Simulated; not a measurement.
Input and command of a calculation (plane waves; scalar-relativistic PAW potentials unless the input names others):

```yaml
crystal:
  lattice:
    - [3.9748989536, 0.0, 0.0]
    - [-1.9874494768, 3.4423634713, 0.0]
    - [0.0, 0.0, 4.9060444288]
  atoms:
    - { symbol: Al, position: [0.3333333333, 0.6666666667, 0.1681192392] }
    - { symbol: Al, position: [0.6666666667, 0.3333333333, 0.7829615136] }
    - { symbol: Ni, position: [0.3333333333, 0.6666666667, 0.6974272892] }
    - { symbol: Ni, position: [0.6666666667, 0.3333333333, 0.3223527564] }
    - { symbol: Ni, position: [0.0, 0.0, 0.5001677493] }
    - { symbol: Ni, position: [0.0, 0.0, 0.0025405352] }
basis:
  ecutwfc: 420
kpoints:
  mp_grid: { grid: [12, 12, 10] }
hamiltonian:
  xc: pbesol
scf:
  occupations: { method: gaussian, width: 0.05 }
  convergence: { dr2_threshold: 1.0e-09 }
  n_extra_bands: 2
output:
  forces: true
  eigenvalues: true
  stress: true
```

```bash
dft run input.yaml --threads 2 --pin off --max-ram 5120MiB --backend cpu --events-out ev --progress --plain --runs-dir out
```

Abridged log:
```
Warning: output.stress: scf.convergence.dr2_threshold = 1e-9 eV is looser than the 6e-10 eV advised for a printed stress (1e-10 eV for each atom of the cell: 6). ...
scf.n_extra_bands = 2 over 39 filled bands (N_el = 78.0): the run solves 41 bands
Pseudopotentials: kind: paw
Pseudopotential: Al, paw, valence charge 3, recommended cutoff 420 eV (normal)
Pseudopotential: Ni, paw, valence charge 18, recommended cutoff 420 eV (normal)
Functional definition: PBEsol
Crystal: 6 atoms, lattice volume = 67.130 Å³
Basis set: ecut = 420 eV, 1337 PW (Γ), exchange–correlation on 54×54×72 points (8 copies of the dense FFT grid, shifted against one another)
Bands: 41, of which v1, the nominal top of the filled ones, is band 39 counted from 1 (38 counted from 0)
Symmetry: 6 space group operations
Space group: P3m1 (ITA 156), of the structure as read, at distance tolerance 4.1e-5 Å
k-points: 162 of 1440 (time reversal used)
Initial density: superposition of atomic densities (neutral atoms: chi_scale 0, normalization atom), corrected by the library's trained network
Initial wavefunctions: pseudopotential atomic-orbital guess
Functional: x = pbesol(κ = 0.804, μ = 0.12345679), c = pbesol(β = 0.046)
SCF iter   1: F=—  HF=-24271.870538 eV  |F-HF|=—  |Δ(HF+E_count)|=         —  Δρ=2.39e-2  dr2=2.34e-1  ethr=1.77e-3  ⟨swp⟩=5.7  Hψ=25681  notcnv=0
SCF iter   2: F=—  HF=-24271.839446 eV  |F-HF|=—  |Δ(HF+E_count)|=   3.11e-2  Δρ=3.35e-3  dr2=4.61e-3  ethr=3.00e-4  ⟨swp⟩=2.0  Hψ=11437  notcnv=0
SCF iter   3: F=—  HF=-24271.837302 eV  |F-HF|=—  |Δ(HF+E_count)|=   2.14e-3  Δρ=1.72e-3  dr2=1.82e-3  ethr=5.91e-6  ⟨swp⟩=2.0  Hψ=13260  notcnv=0
SCF iter   4: F=—  HF=-24271.836978 eV  |F-HF|=—  |Δ(HF+E_count)|=   3.24e-4  Δρ=5.97e-4  dr2=2.99e-4  ethr=2.34e-6  ⟨swp⟩=2.0  Hψ=8772  notcnv=0
SCF iter   5: F=—  HF=-24271.836968 eV  |F-HF|=—  |Δ(HF+E_count)|=   9.88e-6  Δρ=3.32e-4  dr2=5.51e-5  ethr=3.83e-7  ⟨swp⟩=2.0  Hψ=9297  notcnv=0
SCF iter   6: F=—  HF=-24271.836915 eV  |F-HF|=—  |Δ(HF+E_count)|=   5.23e-5  Δρ=8.78e-5  dr2=4.91e-6  ethr=7.06e-8  ⟨swp⟩=2.0  Hψ=9945  notcnv=0
SCF iter   7: F=—  HF=-24271.836916 eV  |F-HF|=—  |Δ(HF+E_count)|=   5.62e-7  Δρ=6.09e-5  dr2=2.17e-6  ethr=6.29e-9  ⟨swp⟩=2.0  Hψ=10187  notcnv=0
SCF iter   8: F=—  HF=-24271.836916 eV  |F-HF|=—  |Δ(HF+E_count)|=   2.49e-7  Δρ=1.33e-5  dr2=8.21e-8  ethr=2.78e-9  ⟨swp⟩=2.5  Hψ=9722  notcnv=0
SCF iter   9: F=—  HF=-24271.836916 eV  |F-HF|=—  |Δ(HF+E_count)|=   1.82e-8  Δρ=3.95e-6  dr2=9.59e-9  ethr=1.05e-10  ⟨swp⟩=2.1  Hψ=11642  notcnv=0
SCF iter  10: F=—  HF=-24271.836916 eV  |F-HF|=—  |Δ(HF+E_count)|=   1.83e-9  Δρ=1.96e-6  dr2=2.01e-9  ethr=1.23e-11  ⟨swp⟩=2.0  Hψ=10928  notcnv=0
SCF iter  11: F=-24271.836916 eV  HF=-24271.836916 eV  |F-HF|=3.71e-10  |Δ(HF+E_count)|=  2.69e-10  Δρ=8.66e-7  dr2=3.59e-10  ethr=1.28e-12  ⟨swp⟩=4.0  Hψ=26114  notcnv=0
SCF 1 converged in 11 iterations: F = -24271.836916 eV  dr2 = 3.59e-10
SCF converged after 11 iterations
Free energy (F): -24271.836916 eV
Harris-Foulkes:  -24271.836916 eV  (|F-HF|=3.71e-10)
Internal energy: -24271.833273 eV  (E = F + TS)
E sigma→0 (E₀):  -24271.835095 eV
Entropy (-TS):   -0.003642 eV (-0.607 meV/atom)
Fermi energy:    15.593308 eV
--- Forces (eV/Å), atoms counted from 1 ---
  atom   1  Al     0.00000000     0.00000000     1.22228442
  atom   2  Al     0.00000000     0.00000000     1.22460492
  atom   3  Ni     0.00000000     0.00000000    -1.03088801
  atom   4  Ni     0.00000000     0.00000000    -1.15222663
  atom   5  Ni     0.00000000     0.00000000    -0.01306669
  atom   6  Ni     0.00000000     0.00000000    -0.25071223
--- Stress (GPa, compression-positive) ---
        0.281081       0.000000       0.000000
        0.000000       0.281081       0.000000
        0.000000       0.000000       3.589331
  P = ⅓ Tr σ = 1.3838 GPa (13.838 kbar)
```

Apart from outputs, the input differs from a reference run on usual settings in scf.convergence.dr2_threshold: not typed → 1e-09; scf.n_extra_bands: not typed → 2; scf.occupations.width: 0.15 → 0.05. The reference, at the same geometry (not necessarily relaxed), gave pressure 1.43 GPa, largest force 1.227 eV/Å, no gap on the mesh. This run converged in 11 SCF iterations (reference: 8) with an energy at zero smearing 0.12 meV/atom below the reference's, pressure 1.38 GPa, largest force 1.225 eV/Å, no gap on the mesh.

Time: 57 s on 2 threads of Intel(R) Xeon(R) Processor @ 2.50GHz (Skylake/Cascade Lake), with other jobs on the host, peak memory 0.6 GiB.